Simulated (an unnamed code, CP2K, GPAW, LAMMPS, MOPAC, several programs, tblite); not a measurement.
# What cheap methods get right for GaN, part 2 of 2

GaN is computed with 13 methods, from the cheapest up to r2SCAN.

Several programs; a static lattice, no spin polarisation.

### Step 6. PBE/DZVP (small basis, CP2K 2026.2)

A small atomic basis brings errors of its own in gap and pressure, and the grid adds noise to the pressure.

Contents of run.inp:

```
&GLOBAL
 PROJECT run
 RUN_TYPE ENERGY_FORCE
 PRINT_LEVEL LOW
&END GLOBAL
&FORCE_EVAL
 METHOD QS
 STRESS_TENSOR ANALYTICAL
 &DFT
  BASIS_SET_FILE_NAME BASIS_MOLOPT
  POTENTIAL_FILE_NAME GTH_POTENTIALS
  &QS
   EXTRAPOLATION USE_GUESS
  &END QS
  &MGRID
   CUTOFF 500
   REL_CUTOFF 50
  &END MGRID
  &XC
   &XC_FUNCTIONAL PBE
   &END XC_FUNCTIONAL
  &END XC
  &KPOINTS
   SCHEME MONKHORST-PACK 5 5 5
   SYMMETRY F
   FULL_GRID F
  &END KPOINTS
  &SCF
   ADDED_MOS 8
   EPS_SCF 1e-6
   MAX_SCF 80
   &DIAGONALIZATION
   &END DIAGONALIZATION
   &MIXING
    METHOD BROYDEN_MIXING
    ALPHA 0.3
   &END MIXING
   &SMEAR
    METHOD FERMI_DIRAC
    ELECTRONIC_TEMPERATURE [K] 232
   &END SMEAR
   &PRINT
    &ITERATION_INFO
    &END ITERATION_INFO
   &END PRINT
  &END SCF
  &PRINT
   &BAND_STRUCTURE
    FILE_NAME bands.bs
    ADDED_MOS 6
    &KPOINT_SET
     UNITS B_VECTOR
     SPECIAL_POINT 0.00000000 0.00000000 0.00000000
     NPOINTS 0
    &END KPOINT_SET
    &KPOINT_SET
     UNITS B_VECTOR
     SPECIAL_POINT -0.50000000 -0.50000000 0.00000000
     NPOINTS 0
    &END KPOINT_SET
    &KPOINT_SET
     UNITS B_VECTOR
     SPECIAL_POINT -0.37500000 -0.37500000 0.25000000
     NPOINTS 0
    &END KPOINT_SET
    &KPOINT_SET
     UNITS B_VECTOR
     SPECIAL_POINT -0.37500000 0.00000000 0.37500000
     NPOINTS 0
    &END KPOINT_SET
    &KPOINT_SET
     UNITS B_VECTOR
     SPECIAL_POINT 0.00000000 0.00000000 0.50000000
     NPOINTS 0
    &END KPOINT_SET
    &KPOINT_SET
     UNITS B_VECTOR
     SPECIAL_POINT -0.50000000 -0.25000000 0.25000000
     NPOINTS 0
    &END KPOINT_SET
    &KPOINT_SET
     UNITS B_VECTOR
     SPECIAL_POINT 0.25000000 0.00000000 0.00000000
     NPOINTS 0
    &END KPOINT_SET
    &KPOINT_SET
     UNITS B_VECTOR
     SPECIAL_POINT 0.00000000 0.25000000 0.00000000
     NPOINTS 0
    &END KPOINT_SET
    &KPOINT_SET
     UNITS B_VECTOR
     SPECIAL_POINT 0.00000000 0.00000000 0.25000000
     NPOINTS 0
    &END KPOINT_SET
    &KPOINT_SET
     UNITS B_VECTOR
     SPECIAL_POINT 0.25000000 0.25000000 0.00000000
     NPOINTS 0
    &END KPOINT_SET
    &KPOINT_SET
     UNITS B_VECTOR
     SPECIAL_POINT 0.25000000 0.00000000 0.25000000
     NPOINTS 0
    &END KPOINT_SET
    &KPOINT_SET
     UNITS B_VECTOR
     SPECIAL_POINT 0.00000000 0.25000000 0.25000000
     NPOINTS 0
    &END KPOINT_SET
    &KPOINT_SET
     UNITS B_VECTOR
     SPECIAL_POINT 0.25000000 0.25000000 0.25000000
     NPOINTS 0
    &END KPOINT_SET
   &END BAND_STRUCTURE
  &END PRINT
 &END DFT
 &SUBSYS
  &CELL
   A 3.18049932 0.00000000 0.00000000
   B 1.59024966 2.75439321 0.00000000
   C 1.59024966 0.91813107 2.59686682
  &END CELL
  &COORD
   SCALED
   Ga 0.00000000 -0.00000000 -0.00000000
   N 0.75000000 0.75000000 0.75000000
  &END COORD
  &KIND Ga
   BASIS_SET DZVP-MOLOPT-SR-GTH
   POTENTIAL GTH-PBE
  &END KIND
  &KIND N
   BASIS_SET DZVP-MOLOPT-SR-GTH
   POTENTIAL GTH-PBE
  &END KIND
 &END SUBSYS
 &PRINT
  &STRESS_TENSOR
  &END STRESS_TENSOR
  &FORCES
  &END FORCES
 &END PRINT
&END FORCE_EVAL
```

Started as:

```console
$ cp2k.psmp -i run.inp
```

Output, cut to the lines that bear on the results:

```text
[...]
 CP2K| version string:                                       CP2K version 2026.2
[...]
                             - Atoms:                                          2
[...]
                             - Spherical basis functions:                     38
[...]
 Number of electrons:                                                         18
[...]
     1 NoMix/Diag. 0.30E+00     1.76290576       -84.7065452005 -8.47E+01
[...]
    11 Broy./Diag. 0.30E+00     0.00000021       -84.5689456285  4.37E-06
  *** SCF run converged in    11 steps ***
[...]
  Overlap energy of the core charge distribution:               0.00000000567985
  Self energy of the core charge distribution:               -122.14453681889931
  Core Hamiltonian energy:                                     36.67832443871859
  Hartree energy:                                              13.71919642132204
  Exchange-correlation energy:                                -12.82192967531578
  Electronic entropic energy:                                  -0.00000000000000
  Fermi energy:                                                 0.25305598486013
  Total energy:                                               -84.56894562849460
  Total energy (extrapolated to T->0):                        -84.56894562849460
[...]
 ENERGY| Total FORCE_EVAL ( QS ) energy [hartree]            -84.568942932076808
 FORCES| Atomic forces [hartree/bohr]
 FORCES|   Atom     x               y               z               |f|
 FORCES|      1  2.35335304E-05  1.34908918E-05  9.49332249E-06   2.87394221E-05
 FORCES|      2 -4.22433403E-05 -2.42929634E-05 -1.71315908E-05   5.16540344E-05
 FORCES| Sum    -1.87098099E-05 -1.08020716E-05 -7.63826833E-06
 FORCES| Total atomic force                                       2.29147306E-05
 STRESS| Analytical stress tensor [bar]
 STRESS|                        x                   y                   z
 STRESS|      x        8.68203941731E+04   8.29552717854E+02   5.86582227987E+02
 STRESS|      y        8.29552717854E+02   8.58638215679E+04   3.37389454894E+02
 STRESS|      z        5.86582227987E+02   3.37389454894E+02   8.56230985180E+04
 STRESS| 1/3 Trace                                             8.61024380863E+04
 STRESS| Determinant                                           6.38199131934E+14
[...]
```

Gap 1.74 eV; pressure 8.6 GPa.

Further single points at scaled volumes (the reference cell, shape and fractional coordinates held; logs not shown):

```tsv
volume (Å³/atom)	energy (meV/atom, from the lowest)
10.01	217.8
10.69	78.9
11.37	12.9
12.06	0.0
12.74	25.7
```

A third-order Birch-Murnaghan fit gives V₀ = 11.91 Å³ an atom and B₀ = 168 GPa, with shape and fractional coordinates held.

### Step 7. PBE/single-zeta (small basis, GPAW 26.7.0)

Contents of run.py:

```python
import json
from ase import Atoms
from gpaw import GPAW, PW, FermiDirac

atoms = Atoms(['Ga', 'N'],
              cell=[[0.0, 2.248953, 2.248953], [2.248953, 0.0, 2.248953], [2.248953, 2.248953, 0.0]],
              scaled_positions=[[0.0, -0.0, -0.0], [0.75, 0.75, 0.75]],
              pbc=True)
calc = GPAW(mode='lcao', basis='sz(dzp)', h=0.2, xc='PBE', kpts={'size': (6, 6, 6), 'gamma': True},
            occupations=FermiDirac(0.02), maxiter=100, legacy_gpaw=True, txt='gpaw.txt')
atoms.calc = calc
res = {'energy': atoms.get_potential_energy(force_consistent=True)}
res['electrons'] = calc.get_number_of_electrons()
res['k'] = calc.get_ibz_k_points().tolist()
res['levels'] = [calc.get_eigenvalues(kpt=i).tolist() for i in range(len(res['k']))]
points = [[0.0, 0.0, 0.0], [-0.5, -0.5, 0.0], [-0.375, -0.375, 0.25], [-0.375, 0.0, 0.375], [0.0, 0.0, 0.5], [-0.5, -0.25, 0.25]]
bands = calc.fixed_density(kpts=points, symmetry='off', txt='bands.txt')
res['points'] = [bands.get_eigenvalues(kpt=i).tolist() for i in range(len(points))]
json.dump(res, open('results.json', 'w'))
print('free energy (eV):', round(res['energy'], 5))
```

Started as:

```console
$ python run.py
```

Output, cut to the lines that bear on the results:

```text
[...]
    cutoffs:
[...]
  Total Charge: 0.000000
[...]
Number of atoms: 2
[...]
Number of bands in calculation: 8
Number of valence electrons: 8
[...]
iter:   1   -11.331692        c
[...]
iter:   7   -10.118830c       c -4.04c
Converged after 7 iterations.
Dipole moment: (0.451888, 0.451888, 0.451888) |e|*Ang
Energy contributions relative to reference atoms: (reference = -54366.393033)
Kinetic:        +51.944546
Potential:      -45.701098
External:        +0.000000
XC:             -17.576667
Entropy (-ST):   -0.000000
Local:           +1.214390
SIC:             +0.000000
--------------------------
Free energy:    -10.118830
Extrapolated:   -10.118830
[...]
 Kpt  Band  Eigenvalues  Occupancy
  0     2      6.73036    2.00000
  0     3      6.73036    2.00000
  0     4      8.80083    0.00000
  0     5     17.85225    0.00000
  1     2      5.84705    2.00000
  1     3      5.86161    2.00000
  1     4     10.96432    0.00000
  1     5     15.85088    0.00000
Fermi level: 7.35239
Gap: 2.070 eV
Transition (v -> c):
  (s=0, k=0, n=3, [0.00, 0.00, 0.00]) -> (s=0, k=0, n=4, [0.00, 0.00, 0.00])
No difference between direct/indirect transitions
free energy (eV): -10.11883
```

Gap 2.07 eV.

### Step 8. GLLB-SC (model potential, GPAW 26.7.0)

GLLB-SC adds a derivative discontinuity to the Kohn-Sham gap; it has no energy to relax with.

Contents of run.py:

```python
import json
from ase import Atoms
from gpaw import GPAW, PW, FermiDirac

atoms = Atoms(['Ga', 'N'],
              cell=[[0.0, 2.248953, 2.248953], [2.248953, 0.0, 2.248953], [2.248953, 2.248953, 0.0]],
              scaled_positions=[[0.0, -0.0, -0.0], [0.75, 0.75, 0.75]],
              pbc=True)
calc = GPAW(mode=PW(400), xc='GLLBSC', kpts={'size': (6, 6, 6), 'gamma': True},
            occupations=FermiDirac(0.02), maxiter=100, legacy_gpaw=True, txt='gpaw.txt')
atoms.calc = calc
res = {'energy': atoms.get_potential_energy(force_consistent=True)}
res['electrons'] = calc.get_number_of_electrons()
res['k'] = calc.get_ibz_k_points().tolist()
res['levels'] = [calc.get_eigenvalues(kpt=i).tolist() for i in range(len(res['k']))]
points = [[0.0, 0.0, 0.0], [-0.5, -0.5, 0.0], [-0.375, -0.375, 0.25], [-0.375, 0.0, 0.375], [0.0, 0.0, 0.5], [-0.5, -0.25, 0.25]]
bands = calc.fixed_density(kpts=points, symmetry='off', nbands=round(res['electrons']) // 2 + 6, convergence={'bands': -2}, txt='bands.txt')
res['points'] = [bands.get_eigenvalues(kpt=i).tolist() for i in range(len(points))]
homo, lumo = bands.get_homo_lumo()
potential = calc.hamiltonian.xc.response.calculate_discontinuity_potential(homo, lumo)
res['discontinuity'] = bands.hamiltonian.xc.response.calculate_discontinuity(potential)
json.dump(res, open('results.json', 'w'))
print('free energy (eV):', round(res['energy'], 5))
```

Started as:

```console
$ python run.py
```

Output, cut to the lines that bear on the results:

```text
[...]
  mode: {ecut: 400.0,
[...]
    cutoffs:
[...]
  Cutoff energy: 400.000 eV
[...]
  Total Charge: 0.000000
[...]
Number of atoms: 2
[...]
Number of bands in calculation: 8
Number of valence electrons: 8
[...]
iter:   1   -13.327645
[...]
iter:  13   -10.626894c  -7.50c -4.49c
Converged after 13 iterations.
Dipole moment: (1.011050, 1.011050, 1.011050) |e|*Ang
Energy contributions relative to reference atoms: (reference = -54319.485987)
Kinetic:        +23.128136
Potential:      -17.015606
External:        +0.000000
XC:             -16.802006
Entropy (-ST):   -0.000000
Local:           +0.062581
SIC:             +0.000000
--------------------------
Free energy:    -10.626894
Extrapolated:   -10.626894
GLLBSC response reference energy: 4.76458 eV (from HOMO)
[...]
 Kpt  Band  Eigenvalues  Occupancy
  0     2      4.76520    2.00000
  0     3      4.76520    2.00000
  0     4      6.62143    0.00000
  0     5     15.83388    0.00000
  1     2      4.01831    2.00000
  1     3      4.01835    2.00000
  1     4      8.91632    0.00000
  1     5     14.00058    0.00000
Fermi level: 5.33211
Gap: 1.856 eV
Transition (v -> c):
  (s=0, k=0, n=3, [0.00, 0.00, 0.00]) -> (s=0, k=0, n=4, [0.00, 0.00, 0.00])
No difference between direct/indirect transitions
free energy (eV): -10.62689
```

Kohn-Sham gap 1.86 eV; with the derivative discontinuity of 0.73 eV the gap is 2.58 eV.

### Step 9. r2SCAN (plane waves, the unnamed code)

Contents of input.yaml:

```yaml
crystal:
  lattice:
    - [0.0, 2.2489526376, 2.2489526376]
    - [2.2489526376, 0.0, 2.2489526376]
    - [2.2489526376, 2.2489526376, 0.0]
  atoms:
    - { symbol: Ga, position: [0.0, 0.0, 0.0] }
    - { symbol: "N", position: [0.75, 0.75, 0.75] }
kpoints:
  mp_grid: { grid: [10, 10, 10] }
  band_path:
    path:
      - [0.0, 0.0, 0.0]
      - [-0.5, -0.5, 0.0]
      - [-0.375, -0.375, 0.25]
      - [-0.375, 0.0, 0.375]
      - [0.0, 0.0, 0.5]
      - [-0.5, -0.25, 0.25]
    npoints: 1
hamiltonian:
  xc: r2scan
scf:
  occupations: { method: fixed }
  n_extra_bands: 4
output:
  forces: true
  stress: true
  eigenvalues: true
```

Started as:

```console
$ dft run input.yaml --threads 2 --pin off --max-ram 2764MiB --backend cpu --events-out ev --progress --plain --runs-dir out
```

Output, cut to the lines that bear on the results:

```text
Warning: RAYON_NUM_THREADS=2 ignored (pool sized by the plan → 2); use --threads N
scf.n_extra_bands = 4 over 9 filled bands (N_el = 18.0): the run solves 13 bands
[...]
Pseudopotentials: kind: paw
Pseudopotential: Ga, paw, valence charge 13, recommended cutoff 500 eV (meta_gga), Ga.paw
Pseudopotential: N, paw, valence charge 5, recommended cutoff 500 eV (meta_gga), N.paw
Functional definition: r2SCAN
[...]
Crystal: 2 atoms, lattice volume = 22.749 Å³
Basis set: ecut = 500 eV, 561 PW (Γ), exchange–correlation on 96×96×96 points (64 copies of the dense FFT grid, shifted against one another)
Bands: 13, of which v1, the nominal top of the filled ones, is band 9 counted from 1 (8 counted from 0)
Symmetry: 24 space group operations
Space group: F-43m (ITA 216), of the structure as read, at distance tolerance 2.8e-5 Å
k-points: 47 of 1000 (time reversal used)
[...]
SCF iter   1: F=—  HF=-4176.341330 eV  |F-HF|=—  |Δ(HF+E_count)|=         —  Δρ=1.24e-2  dr2=1.34e-2  dr2_τ=9.53e-2  ethr=1.77e-3  ⟨swp⟩=4.2  Hψ=2799  notcnv=0  defer=57
[...]
SCF iter   8: F=-4176.373102 eV  HF=-4176.373102 eV  |F-HF|=1.39e-8  |Δ(HF+E_count)|=   9.08e-8  Δρ=9.80e-6  dr2=2.24e-8  dr2_τ=1.73e-10  ethr=5.56e-10  ⟨swp⟩=3.9  Hψ=2826  notcnv=0
[...]
NSCF: frozen V_eff on 6 k-points
SCF converged after 8 iterations
Free energy (F): -4176.373102 eV
[...]
E sigma→0 (E₀):  -4176.373102 eV
Fermi energy:    9.466231 eV
[...]
--- Forces (eV/Å), atoms counted from 1 ---
  atom   1  Ga    -0.00000000     0.00000000    -0.00000000
  atom   2  N      0.00000000     0.00000000    -0.00000000
[...]
--- Stress (GPa, compression-positive) ---
       -0.002846       0.000000      -0.000000
        0.000000      -0.002846       0.000000
       -0.000000       0.000000      -0.002846
  P = ⅓ Tr σ = -0.0028 GPa (-0.028 kbar)
--- Band table (eV; the first three rows and the last of 47) ---
  k-point 0: bands = ["-7.3147", "-4.4299", "-4.4299", "-4.4299", "-4.0814", "-4.0814", "9.4662", "9.4662", "9.4662", "11.6345", "20.5292", "20.5292", "20.5292"]
[...]
```

It took 2.5 s on 2 threads of Arm Neoverse V1, shared host; peak memory 0.34 GiB.

Gap 2.17 eV; pressure 0.0 GPa.

An earlier relaxation at this level, not shown, gives 11.37 Å³ an atom.

Further single points at scaled volumes (its own cell, shape and fractional coordinates held; logs not shown):

```tsv
volume (Å³/atom)	energy (meV/atom, from the lowest)
10.69	28.0
11.03	6.6
11.37	0.0
11.72	6.0
12.06	22.7
```

A third-order Birch-Murnaghan fit gives V₀ = 11.37 Å³ an atom and B₀ = 197 GPa, with shape and fractional coordinates held.

### Step 10. All methods side by side

Run the same way but not shown above: GaN.sw, PM7, GFN1-xTB (tblite), PBE/SZV, coarse PBE, PBE.

Gap and time are those of the single point on the reference cell; the volume comes from each method's relaxation, or else from its energy curve; the modulus is at fixed shape. Times are rough (shared host). GLLB-SC's gap includes its derivative discontinuity.

```tsv
method	kind	gap (eV)	volume (Å³/atom)	B₀ (GPa)	atoms computed	CPU time
GaN.sw	force field	–	11.48	206	2	–
GaN.tersoff	force field	–	11.38	208	2	–
PM6	semi-empirical	4.90	–	–	64	–
PM7	semi-empirical	2.90	11.34	370	64	–
GFN1-xTB (tblite)	tight binding	1.48	–	–	64	–
GFN2-xTB (tblite)	tight binding	1.93	10.93	134	64	–
PBE/DZVP	small basis	1.74	11.91	168	2	–
PBE/single-zeta	small basis	2.07	–	–	2	–
PBE/SZV	small basis	1.94	12.19	164	2	–
coarse PBE	low cutoff and mesh	1.24	–	–	2	0.62 s
GLLB-SC	model potential	2.58	–	–	2	–
PBE	plane waves	1.76	11.76	172	2	2.3 s
r2SCAN	plane waves	2.17	11.37	197	2	4.7 s
```

### Step 11. Outcome

This closing draws on all 2 parts.

| quantity | value |
| --- | --- |
| r2SCAN | gap 2.17 eV, 11.37 Å³/atom, B₀ 197 GPa |
| gap: nearest and farthest of the other methods | PBE/single-zeta (-0.10 eV), PM6 (+2.73 eV) |
| volume: nearest and farthest of the other methods | GaN.tersoff (+0.0 %), PBE/SZV (+7.2 %) |
| bulk modulus: nearest and farthest of the other methods | GaN.sw, GaN.tersoff (about 5 % off); PM7 (+88 %) |

Among the 9 methods compared for the gap (full PBE left aside), PBE/single-zeta is nearest to r2SCAN and PM6 farthest. For the volume, of the 6 methods compared (full PBE left aside), GaN.tersoff comes nearest to r2SCAN and PBE/SZV is farthest. For the bulk modulus (full PBE left aside), GaN.sw, GaN.tersoff tie for nearest to r2SCAN; PM7 is farthest. Classical potentials are fitted to lattice constants of common crystals, so a close volume there is built in, not predicted. A minimal basis or a coarse cutoff and mesh shifts results by its own error, so closeness to r2SCAN can be chance. Cluster runs see only the k-points that fold onto the zone centre, so their gaps can miss the band edges. GLLB-SC is compared with its derivative discontinuity added. No volume is given for PM6, GFN1-xTB (tblite), PBE/single-zeta, coarse PBE, which can hide a larger miss. r2SCAN is a yardstick, not the truth: it usually gives gaps below the measured ones. Measured gap of GaN: 3.299 eV (direct; 0 K; a printed reference work, textbook). This calculation gives 2.17 eV (-1.13 eV). That value is r2SCAN's. Of all methods here PM7 lies nearest to the measured gap (2.90 eV), which may be luck in a method this rough.
